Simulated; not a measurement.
Input and command of a calculation (plane waves; scalar-relativistic PAW potentials unless the input names others):

```yaml
crystal:
  lattice:
    - [5.1464067829, 0.0, 0.0]
    - [0.0, 5.4374906123, 3.0242038444]
    - [0.0, -5.4374906123, 3.0242038444]
  atoms:
    - { symbol: Cs, position: [0.75, 0.3072642931, 0.6880684379] }
    - { symbol: Cs, position: [0.25, 0.6880684379, 0.3072642931] }
    - { symbol: Cu, position: [0.0, 0.9976670196, 0.9976670196] }
    - { symbol: Cu, position: [0.5, 0.9976670196, 0.9976670196] }
    - { symbol: O, position: [0.75, 0.8769959527, 0.1183372771] }
    - { symbol: O, position: [0.25, 0.1183372771, 0.8769959527] }
basis:
  ecutwfc: 420
kpoints:
  mp_grid: { grid: [6, 6, 6], shift: [0.5, 0.5, 0.5] }
hamiltonian:
  xc: pbe
scf:
  occupations: { method: gaussian, width: 0.02 }
output:
  forces: true
  eigenvalues: true
  stress: true
```

```bash
dft run input.yaml --threads 1 --pin off --max-ram 2560MiB --backend cpu --events-out ev --progress --plain --runs-dir out
```

Abridged log:
```
Warning: the atoms were moved onto the symmetric positions of the space group found under crystal.symmetry.tolerance 1.0e-5 (fractional; ...
Basis set: ecut = 420 eV, 3321 PW (Γ), exchange–correlation on 72×90×90 points (8 copies of the dense FFT grid, shifted against one another)
Bands: 41, of which v1, the nominal top of the filled ones, is band 34 counted from 1 (33 counted from 0)
Symmetry: 8 space group operations
k-points: 36 of 216
SCF iter   1: F=—  HF=-25727.594799 eV  |F-HF|=—  |Δ(HF+E_count)|=         —  Δρ=2.68e-3  dr2=1.04e-2  ethr=1.77e-3  ⟨swp⟩=8.2  Hψ=6698  notcnv=0  defer=2
SCF iter   2: F=—  HF=-25727.595050 eV  |F-HF|=—  |Δ(HF+E_count)|=   2.51e-4  Δρ=2.29e-3  dr2=5.04e-3  ethr=1.53e-5  ⟨swp⟩=2.2  Hψ=2809  notcnv=0  defer=95
SCF iter   3: F=—  HF=-25727.594284 eV  |F-HF|=—  |Δ(HF+E_count)|=   7.65e-4  Δρ=9.93e-4  dr2=1.15e-3  ethr=7.41e-6  ⟨swp⟩=2.0  Hψ=2131  notcnv=0  defer=59
automatic band count: iteration 3 solves 40 bands in place of 41: the levels show a gap, and the empty bands left out lie too high to hold charge; the band table lists the bands solved (type scf.n_extra_bands for more)
SCF iter   4: F=—  HF=-25727.594293 eV  |F-HF|=—  |Δ(HF+E_count)|=   8.18e-6  Δρ=3.41e-4  dr2=1.96e-4  ethr=1.69e-6  ⟨swp⟩=2.0  Hψ=1959  notcnv=0  defer=59
SCF iter   5: F=—  HF=-25727.594351 eV  |F-HF|=—  |Δ(HF+E_count)|=   5.85e-5  Δρ=9.28e-5  dr2=1.84e-5  ethr=2.88e-7  ⟨swp⟩=2.0  Hψ=2110  notcnv=0  defer=59
SCF iter   6: F=—  HF=-25727.594340 eV  |F-HF|=—  |Δ(HF+E_count)|=   1.09e-5  Δρ=4.07e-5  dr2=3.15e-6  ethr=2.71e-8  ⟨swp⟩=2.0  Hψ=2254  notcnv=0  defer=59
SCF iter   7: F=-25727.594340 eV  HF=-25727.594340 eV  |F-HF|=6.62e-8  |Δ(HF+E_count)|=   1.66e-7  Δρ=5.88e-6  dr2=7.48e-8  ethr=1.47e-10  ⟨swp⟩=7.8  Hψ=7013  notcnv=0
SCF 1 converged in 7 iterations: F = -25727.594340 eV  dr2 = 7.48e-8
SCF converged after 7 iterations
Free energy (F): -25727.594340 eV
Harris-Foulkes:  -25727.594340 eV  (|F-HF|=6.62e-8)
Internal energy: -25727.594340 eV  (E = F + TS)
E sigma→0 (E₀):  -25727.594340 eV
Fermi energy:    6.472195 eV
--- Forces (eV/Å), atoms counted from 1 ---
  atom   1  Cs     0.00000000     0.00617796     0.00000000
  atom   2  Cs     0.00000000    -0.00617796     0.00000000
  atom   3  Cu     0.00000000     0.00000000     0.00000000
  atom   4  Cu     0.00000000     0.00000000     0.00000000
  atom   5  O      0.00000000     0.00332294     0.00000000
  atom   6  O      0.00000000    -0.00332294     0.00000000
--- Stress (GPa, compression-positive) ---
       -0.474751       0.000000       0.000000
        0.000000      -0.563805       0.000000
        0.000000       0.000000      -0.583079
  P = ⅓ Tr σ = -0.5405 GPa (-5.405 kbar)
```

Apart from outputs, empty bands and the relaxation, which only the reference makes, the input differs from a reference run on usual settings in kpoints.mp_grid.shift: not typed → [0.5, 0.5, 0.5]. The reference, at the same geometry, ended its own course with pressure -0.54 GPa, largest force 0.006 eV/Å, gap on the mesh 1.16 eV. This run converged in 7 SCF iterations with an energy at zero smearing 0.07 meV/atom below the reference's, pressure -0.54 GPa, largest force 0.006 eV/Å, gap on the mesh 1.35 eV.

Of two timed runs behind this (inputs of 6 atoms), the shorter needed 13 s of wall time and the longer 2.3 min, on one thread (processor not recorded). For example: PBE fixed-volume relaxation, 2.3 min. The program was a development build.
